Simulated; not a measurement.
# SCF convergence of Co3W against the length of the Broyden history

Level of theory: DFT r2SCAN, scalar-relativistic, plane waves, PAW.

```xyz
4
Lattice="3.5669 0.0000 0.0000 0.0000 3.5669 0.0000 0.0000 0.0000 3.5669" Properties=species:S:1:pos:R:3 pbc="T T T"
Co    1.7834    1.7834    0.0000
Co    1.7834    0.0000    1.7834
Co    0.0000    1.7834    1.7834
W     0.0000    0.0000    0.0000
```

The plane-wave cutoff is 500 eV, the Γ-centred k-mesh is 12×12×12 and the occupation rule is Gaussian smearing, 0.1 eV. The list of starting moments (μB, in atom order) is -0.53 -0.53 -0.53 0.2. The check for lower electronic states after the SCF is off.

Each run starts from superposed atomic densities and uses Broyden mixing with its automatic preconditioner, at most 120 iterations and the default threshold on the density residual; only the length of the Broyden history differs.

Task: Order these values of the length of the Broyden history from fewest iterations to most.
A. 16
B. 2
C. 5
D. 1

Result: B (18 iterations), A (20 iterations), C (21 iterations), D (29 iterations).

```tsv
length of the Broyden history	iterations	converged	density residual (eV) at iterations 1, 3, 5
1	29	yes	10 0.93 0.078
2	18	yes	10 0.93 0.021
5	21	yes	10 0.93 0.63
16	20	yes	10 0.93 0.63
```

Cost: 4 runs of about 9.9 core-minutes in all, on Intel Xeon Processor @ 2.50GHz (Skylake/Cascade Lake) (shared hosts).